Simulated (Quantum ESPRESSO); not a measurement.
# HfN (P1) in Quantum ESPRESSO: convergence with k mesh

Aim: find how far k mesh must go before the results for HfN settle, at PBE. This setting moves, with any that are tied to it; all else stays.

All numbers are computed with Quantum ESPRESSO 7.5; they aren't measurements. Logs are shortened: lines on timing, memory, paths and dates and some standing lists are left out, and cuts for length are marked.

### 1 The cell of the first run

The typed cell holds 2 atoms: a = 3.190 Å, b = 3.190 Å, c = 3.190 Å, α = 60.00°, β = 60.00°, γ = 60.00°.

The cell isn't the ideal one: atoms moved at random, drawn with an rms of 0.05 Å.

### 2 With k mesh 2 × 2 × 2

Contents of pw.in:

```
&CONTROL
  calculation = 'scf'
  prefix = 'pwscf'
  outdir = './tmp'
  pseudo_dir = './pseudo'
  tprnfor = .true.
  tstress = .true.
  disk_io = 'nowf'
/
&SYSTEM
  ibrav = 0
  nat = 2
  ntyp = 2
  ecutwfc = 45
  ecutrho = 360
  nbnd = 15
  occupations = 'smearing'
  smearing = 'mv'
  degauss = 0.00734986
/
&ELECTRONS
  conv_thr = 4d-10
  electron_maxstep = 120
  mixing_beta = 0.5
/
ATOMIC_SPECIES
Hf   178.4900 hf_pbe_v1.uspp.F.UPF
N     14.0070 n_pbe_v1.2.uspp.F.UPF
CELL_PARAMETERS angstrom
   0.0000000000    2.2560000000    2.2560000000
   2.2560000000    0.0000000000    2.2560000000
   2.2560000000    2.2560000000    0.0000000000
ATOMIC_POSITIONS crystal
Hf     0.0255780000    0.0115180000   -0.0135500000
N      0.4868130000    0.5028510000    0.5136500000
K_POINTS automatic
2 2 2 0 0 0
```

Potentials or basis: GBRV 1.5 PBE.

Command:

```bash
OMP_NUM_THREADS=1 pw.x -in pw.in > pw.out
```

Wall time 7.7 s (1 thread of Intel Xeon Platinum 8259CL at 2.50GHz (Skylake/Cascade Lake), shared host); peak memory 0.16 GiB.

Results:

| Property | Result |
| --- | --- |
| Free energy | -2440.1905 eV |
| Pressure | 6.5 GPa |
| Largest force | 0.288 eV/Å |
| Band gap on the k mesh | none (metal or under the smearing width) |

### 3 With k mesh 3 × 3 × 3

pw.in, as its differences from that of step 2:

```diff
@@ -36,2 +36,2 @@
 K_POINTS automatic
-2 2 2 0 0 0
+3 3 3 0 0 0
```

Potentials or basis: GBRV 1.5 PBE.

Command:

```bash
OMP_NUM_THREADS=1 pw.x -in pw.in > pw.out
```

Run time: 8.6 s. Hardware: 1 thread of Intel Xeon Platinum 8259CL at 2.50GHz (Skylake/Cascade Lake), shared host; peak memory 0.16 GiB.

Results:

```yaml
Free_energy: -2439.9603 eV
Pressure: 9.7 GPa
Largest_force: 1.739 eV/Å
Band_gap_on_the_k_mesh: none (metal or under the smearing width)
```

### 4 With k mesh 4 × 4 × 4

pw.in, as its differences from that of step 3:

```diff
@@ -36,2 +36,2 @@
 K_POINTS automatic
-3 3 3 0 0 0
+4 4 4 0 0 0
```

Command:

```bash
OMP_NUM_THREADS=1 pw.x -in pw.in > pw.out
```

Run time: 12 s. Hardware: 1 thread of Intel Xeon Platinum 8259CL at 2.50GHz (Skylake/Cascade Lake), shared host; peak memory 0.17 GiB.

Results:

* Free energy: -2440.1955 eV
* Pressure: 7.6 GPa
* Largest force: 1.360 eV/Å
* Band gap on the k mesh: none (metal or under the smearing width)

### 5 With k mesh 6 × 6 × 6

pw.in, as its differences from that of step 4:

```diff
@@ -36,2 +36,2 @@
 K_POINTS automatic
-4 4 4 0 0 0
+6 6 6 0 0 0
```

Command:

```bash
OMP_NUM_THREADS=1 pw.x -in pw.in > pw.out
```

It took 22 s on 1 thread of Intel Xeon Platinum 8259CL at 2.50GHz (Skylake/Cascade Lake), shared host; peak memory 0.18 GiB.

Results:

| Item | Value |
| --- | --- |
| Free energy | -2440.2348 eV |
| Pressure | 7.3 GPa |
| Largest force | 1.522 eV/Å |
| Band gap on the k mesh | none (metal or under the smearing width) |

### 6 With k mesh 8 × 8 × 8

pw.in, as its differences from that of step 5:

```diff
@@ -36,2 +36,2 @@
 K_POINTS automatic
-6 6 6 0 0 0
+8 8 8 0 0 0
```

Potentials or basis: GBRV 1.5 PBE.

Command:

```bash
OMP_NUM_THREADS=1 pw.x -in pw.in > pw.out
```

Wall time 42 s (1 thread of Intel Xeon Platinum 8259CL at 2.50GHz (Skylake/Cascade Lake), shared host); peak memory 0.21 GiB.

The run converged. Its results:

* Free energy: -2440.1823 eV
* Pressure: 7.7 GPa
* Largest force: 1.421 eV/Å
* Band gap on the k mesh: none (metal or under the smearing width)

### 7 With k mesh 9 × 9 × 9

pw.in, as its differences from that of step 6:

```diff
@@ -36,2 +36,2 @@
 K_POINTS automatic
-8 8 8 0 0 0
+9 9 9 0 0 0
```

Command:

```bash
OMP_NUM_THREADS=1 pw.x -in pw.in > pw.out
```

Run time: 56 s. Hardware: 1 thread of Intel Xeon Platinum 8259CL at 2.50GHz (Skylake/Cascade Lake), shared host; peak memory 0.23 GiB.

The run converged. Its results:

* Free energy: -2440.2081 eV
* Pressure: 7.5 GPa
* Largest force: 1.394 eV/Å
* Band gap on the k mesh: none (metal or under the smearing width)

### 8 With k mesh 10 × 10 × 10

pw.in, as its differences from that of step 7:

```diff
@@ -36,2 +36,2 @@
 K_POINTS automatic
-9 9 9 0 0 0
+10 10 10 0 0 0
```

Command:

```bash
OMP_NUM_THREADS=1 pw.x -in pw.in > pw.out
```

Run time: 76 s. Hardware: 1 thread of Intel Xeon Platinum 8259CL at 2.50GHz (Skylake/Cascade Lake), shared host; peak memory 0.25 GiB.

The run converged. Its results:

```yaml
Free_energy: -2440.1938 eV
Pressure: 7.5 GPa
Largest_force: 1.417 eV/Å
Band_gap_on_the_k_mesh: none (metal or under the smearing width)
```

### 9 With k mesh 12 × 12 × 12

pw.in, as its differences from that of step 8:

```diff
@@ -36,2 +36,2 @@
 K_POINTS automatic
-10 10 10 0 0 0
+12 12 12 0 0 0
```

Potentials or basis: GBRV 1.5 PBE.

Command:

```bash
OMP_NUM_THREADS=1 pw.x -in pw.in > pw.out
```

Wall time 2.2 min (1 thread of Intel Xeon Platinum 8259CL at 2.50GHz (Skylake/Cascade Lake), shared host); peak memory 0.31 GiB.

It converged, with:

```yaml
Free_energy: -2440.2057 eV
Pressure: 7.4 GPa
Largest_force: 1.453 eV/Å
Band_gap_on_the_k_mesh: none (metal or under the smearing width)
```

### 10 With k mesh 14 × 14 × 14

pw.in, as its differences from that of step 9:

```diff
@@ -36,2 +36,2 @@
 K_POINTS automatic
-12 12 12 0 0 0
+14 14 14 0 0 0
```

Potentials or basis: GBRV 1.5 PBE.

Command:

```bash
OMP_NUM_THREADS=1 pw.x -in pw.in > pw.out
```

pw.out:

```text
This program is part of the open-source Quantum ESPRESSO suite
     for quantum simulation of materials; please cite
[... 6 lines left out ...]
     --------------------
     sticks:   dense  smooth     PW     G-vecs:    dense   smooth      PW
     Sum         913     451    151                17933     6303    1243

     Using Slab Decomposition

     bravais-lattice index     =            0
     lattice parameter (alat)  =       6.0291  a.u.
     unit-cell volume          =     154.9687 (a.u.)^3
     number of atoms/cell      =            2
     number of atomic types    =            2
     number of electrons       =        17.00
     number of Kohn-Sham states=           15
     kinetic-energy cutoff     =      45.0000  Ry
     charge density cutoff     =     360.0000  Ry
     scf convergence threshold =      4.0E-10
     mixing beta               =       0.5000
     number of iterations used =            8  plain     mixing
     Exchange-correlation= SLA  PW   PBE  PBE
                           (   1   4   3   4   0   0   0)

     celldm(1)=   6.029107  celldm(2)=   0.000000  celldm(3)=   0.000000
     celldm(4)=   0.000000  celldm(5)=   0.000000  celldm(6)=   0.000000

     crystal axes: (cart. coord. in units of alat)
               a(1) = (   0.000000   0.707107   0.707107 )
               a(2) = (   0.707107   0.000000   0.707107 )
               a(3) = (   0.707107   0.707107   0.000000 )

     reciprocal axes: (cart. coord. in units 2 pi/alat)
               b(1) = ( -0.707107  0.707107  0.707107 )
               b(2) = (  0.707107 -0.707107  0.707107 )
               b(3) = (  0.707107  0.707107 -0.707107 )

     PseudoPot. # 1 for Hf read from file:
     hf_pbe_v1.uspp.F.UPF
     Pseudo is Ultrasoft + core correction, Zval = 12.0
     Generated by new atomic code, or converted to UPF format
     Using radial grid of  921 points,  8 beta functions with:
                l(1) =   0
                l(2) =   0
                l(3) =   0
                l(4) =   1
                l(5) =   1
                l(6) =   2
                l(7) =   2
                l(8) =   3
     Q(r) pseudized with  6 coefficients,  rinner =    1.200   1.200   1.200
                                                       1.200   1.200   1.200
                                                       1.200

     PseudoPot. # 2 for N  read from file:
     n_pbe_v1.2.uspp.F.UPF
     Pseudo is Ultrasoft + core correction, Zval =  5.0
     Generated by new atomic code, or converted to UPF format
     Using radial grid of  729 points,  4 beta functions with:
                l(1) =   0
                l(2) =   0
                l(3) =   1
                l(4) =   1
     Q(r) pseudized with  8 coefficients,  rinner =    0.900   0.900   0.900

     atomic species   valence    mass     pseudopotential
     Hf               12.00   178.49000     Hf( 1.00)
     N                 5.00    14.00700     N ( 1.00)

     No symmetry found

   Cartesian axes

     site n.     atom                  positions (alat units)
         1        Hf     tau(   1) = (  -0.0014368   0.0085051   0.0262308  )
         2        N      tau(   2) = (   0.7187748   0.7074342   0.6997981  )

     number of k points=  1376  Marzari-Vanderbilt smearing, width (Ry)=  0.0073

     Number of k-points >= 100: set verbosity='high' to print them.

     Dense  grid:    17933 G-vectors     FFT dimensions: (  40,  40,  40)

     Smooth grid:     6303 G-vectors     FFT dimensions: (  25,  25,  25)

     Initial potential from superposition of free atoms

     starting charge      15.0000, renormalised to      17.0000

     negative rho (up, down):  1.218E-01 0.000E+00
     Starting wfcs are   17 randomized atomic wfcs

     Self-consistent Calculation

     iteration #  1     ecut=    45.00 Ry     beta= 0.50
     Davidson diagonalization with overlap
     ethr =  1.00E-02,  avg # of iterations =  2.8

     negative rho (up, down):  1.118E-01 0.000E+00

     total energy              =    -179.02275251 Ry
     estimated scf accuracy    <       1.57105353 Ry

     iteration #  2     ecut=    45.00 Ry     beta= 0.50
     Davidson diagonalization with overlap
     ethr =  9.24E-03,  avg # of iterations =  2.0

     negative rho (up, down):  1.113E-01 0.000E+00

     total energy              =    -179.27799533 Ry
     estimated scf accuracy    <       0.42582105 Ry

     iteration #  3     ecut=    45.00 Ry     beta= 0.50
     Davidson diagonalization with overlap
     ethr =  2.50E-03,  avg # of iterations =  2.0

     negative rho (up, down):  1.117E-01 0.000E+00

     total energy              =    -179.34344329 Ry
     estimated scf accuracy    <       0.03727979 Ry

     iteration #  4     ecut=    45.00 Ry     beta= 0.50
     Davidson diagonalization with overlap
     ethr =  2.19E-04,  avg # of iterations =  2.1

     negative rho (up, down):  1.129E-01 0.000E+00

     total energy              =    -179.35088532 Ry
     estimated scf accuracy    <       0.00082061 Ry

     iteration #  5     ecut=    45.00 Ry     beta= 0.50
     Davidson diagonalization with overlap
     ethr =  4.83E-06,  avg # of iterations =  2.8

     negative rho (up, down):  1.132E-01 0.000E+00

     total energy              =    -179.35102081 Ry
     estimated scf accuracy    <       0.00013081 Ry

     iteration #  6     ecut=    45.00 Ry     beta= 0.50
     Davidson diagonalization with overlap
     ethr =  7.69E-07,  avg # of iterations =  1.7

     negative rho (up, down):  1.131E-01 0.000E+00

     total energy              =    -179.35104907 Ry
     estimated scf accuracy    <       0.00000969 Ry

     iteration #  7     ecut=    45.00 Ry     beta= 0.50
     Davidson diagonalization with overlap
     ethr =  5.70E-08,  avg # of iterations =  1.2

     negative rho (up, down):  1.131E-01 0.000E+00

     total energy              =    -179.35105018 Ry
     estimated scf accuracy    <       0.00000037 Ry

     iteration #  8     ecut=    45.00 Ry     beta= 0.50
     Davidson diagonalization with overlap
     ethr =  2.20E-09,  avg # of iterations =  1.9

     negative rho (up, down):  1.131E-01 0.000E+00

     total energy              =    -179.35105024 Ry
     estimated scf accuracy    <       0.00000003 Ry

     iteration #  9     ecut=    45.00 Ry     beta= 0.50
     Davidson diagonalization with overlap
     ethr =  1.72E-10,  avg # of iterations =  2.0

     negative rho (up, down):  1.131E-01 0.000E+00

     total energy              =    -179.35105024 Ry
     estimated scf accuracy    <          3.8E-09 Ry

     iteration # 10     ecut=    45.00 Ry     beta= 0.50
     Davidson diagonalization with overlap
     ethr =  2.23E-11,  avg # of iterations =  1.9

     negative rho (up, down):  1.131E-01 0.000E+00

     End of self-consistent calculation

     Number of k-points >= 100: set verbosity='high' to print the bands.

     the Fermi energy is    18.9694 ev

!    total energy              =    -179.35105024 Ry
     estimated scf accuracy    <          2.4E-11 Ry
     smearing contrib. (-TS)   =      -0.00004742 Ry
     internal energy E=F+TS    =    -179.35100282 Ry

     The total energy is F=E-TS. E is the sum of the following terms:
     one-electron contribution =      -5.16468232 Ry
     hartree contribution      =      13.31359102 Ry
     xc contribution           =     -81.36859132 Ry
     ewald contribution        =    -106.13132020 Ry

     convergence has been achieved in  10 iterations

     negative rho (up, down):  1.131E-01 0.000E+00

     Forces acting on atoms (cartesian axes, Ry/au):

     atom    1 type  1   force =     0.01861732   -0.01150070   -0.05046580
     atom    2 type  2   force =    -0.01861732    0.01150070    0.05046580

     Total force =     0.077790     Total SCF correction =     0.000001

     Computing stress (Cartesian axis) and pressure

     negative rho (up, down):  1.131E-01 0.000E+00
          total   stress  (Ry/bohr**3)                   (kbar)     P=       75.32
   0.00043565   0.00001119   0.00003094           64.09        1.65        4.55
   0.00001119   0.00040809  -0.00001979            1.65       60.03       -2.91
   0.00003094  -0.00001979   0.00069228            4.55       -2.91      101.84

=------------------------------------------------------------------------------=
   JOB DONE.
=------------------------------------------------------------------------------=
```

It took 3.4 min on 1 thread of Intel Xeon Platinum 8259CL at 2.50GHz (Skylake/Cascade Lake), shared host; peak memory 0.41 GiB.

Results:

| Quantity | Value |
| --- | --- |
| Free energy | -2440.1954 eV |
| Pressure | 7.5 GPa |
| Largest force | 1.414 eV/Å |
| Band gap on the k mesh | none (metal or under the smearing width) |

### 11 The series at a glance

```
      k mesh  energy less the tightest run, at zero smearing (meV/atom)  pressure (GPa)  largest force (eV/Å)  SCF cycles  CPU time (s)  peak memory (GiB)
   2 × 2 × 2                                                       2.43            6.49                 0.288           9           7.7               0.16
   3 × 3 × 3                                                     117.54            9.70                 1.739           9           8.6               0.16
   4 × 4 × 4                                                      -0.09            7.64                 1.360          10            12               0.17
   6 × 6 × 6                                                     -19.72            7.30                 1.522          10            22               0.18
   8 × 8 × 8                                                       6.52            7.70                 1.421          10            42               0.21
   9 × 9 × 9                                                      -6.38            7.45                 1.394          10            56               0.23
10 × 10 × 10                                                       0.75            7.51                 1.417          10            76               0.25
12 × 12 × 12                                                      -5.19            7.44                 1.453          10           130               0.31
14 × 14 × 14                                                       0.00            7.53                 1.414          10           200               0.41
```

Against the tightest run, the pressure stays within 0.1 GPa from 9 × 9 × 9 on. Not settled before the last step: the energy (to 1 meV/atom), the largest force (to 0.005 eV/Å). Meshes of other sizes hit other points, so gaps and Fermi surfaces needn't settle smoothly. The tightest run that finished is the yardstick and may itself not be fully converged.
